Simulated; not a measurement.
Lattice dynamics at Γ of CaCd2P2 (P-3m1)

Perturbation theory with PBEsol on the PBEsol cell, ground state and force constants on a 6×6×4 mesh. The values are computed, spin-unpolarised, and not measurements.

It is trigonal, P-3m1 (No. 164); a = 4.248 Å, c = 6.923 Å in the conventional setting, 21.64 Å³ an atom. Ca has 6 P at 2.96 Å; Cd has 4 P at 2.60–2.77 Å; P has 4 Cd at 2.60–2.77 Å and 3 Ca at 2.96 Å.

```
Ca Cd P
1.0
     4.24809    0.00000    0.00000
    -2.12404    3.67895    0.00000
     0.00000    0.00000    6.92341
Ca Cd P
1 2 2
Direct
  0.00000 0.00000 0.00000
  0.33333 0.66667 0.63823
  0.66667 0.33333 0.36177
  0.33333 0.66667 0.23865
  0.66667 0.33333 0.76135
```

Optical modes without the longitudinal term:
```json
{"ω (cm⁻¹)": "77", "degeneracy": "2", "IR intensity, summed over the level ((D/Å)²/amu)": "0.00"}
{"ω (cm⁻¹)": "104", "degeneracy": "1", "IR intensity, summed over the level ((D/Å)²/amu)": "0.00"}
{"ω (cm⁻¹)": "137", "degeneracy": "2", "IR intensity, summed over the level ((D/Å)²/amu)": "0.88"}
{"ω (cm⁻¹)": "172", "degeneracy": "1", "IR intensity, summed over the level ((D/Å)²/amu)": "16.25"}
{"ω (cm⁻¹)": "200", "degeneracy": "1", "IR intensity, summed over the level ((D/Å)²/amu)": "7.11"}
{"ω (cm⁻¹)": "239", "degeneracy": "2", "IR intensity, summed over the level ((D/Å)²/amu)": "42.08"}
{"ω (cm⁻¹)": "251", "degeneracy": "2", "IR intensity, summed over the level ((D/Å)²/amu)": "0.00"}
{"ω (cm⁻¹)": "253", "degeneracy": "1", "IR intensity, summed over the level ((D/Å)²/amu)": "0.00"}
```

The zone-centre optical frequencies run from 77 to 253 cm⁻¹, none imaginary (the rest of the zone wasn't tested). With the long-range field the highest mode reaches 303 cm⁻¹. The program warns that the force constants, and all that is formed from them, aren't settled on this k mesh. Of the real levels 4 are infrared active, the strongest at 239 cm⁻¹.

The clamped-ion dielectric constant comes out as 12.07 along x and y, 11.68 along z. With the ions relaxed, ε⁰ is 19.8 along x and y, 26.0 along z. Born charges, averaged over directions: Ca +2.74, Cd +1.93, P -3.30 e.

For comparison, on the r2SCAN cell the mean ε∞ is 9.89 with r2SCAN (ground state on 6×6×4; least gap 1.34 eV), 11.59 with PBE (ground state on 6×6×4; least gap 0.87 eV).

Spin-orbit coupling is left out.

Timing: 8 timed runs behind this took 6.9 s to 4.4 min of wall time each (median 17 s), on 2 threads of AMD EPYC 7R13 (Zen 3). Of these: PBE band structure (5 atoms), 6.9 s; PBE relaxation (5 atoms), 7.9 s; PBEsol relaxation (5 atoms), 8.7 s; r2SCAN single point (5 atoms), 13 s; r2SCAN relaxation (5 atoms), 20 s; PBEsol phonon run, 3.9 min. Launch command: `dft run input.yaml --threads 2 --pin off --max-ram 20275MiB --backend cpu --events-out ev --progress --plain --runs-dir out`. Each time covers all that its run computed. The hosts were shared, and the program was a development build.
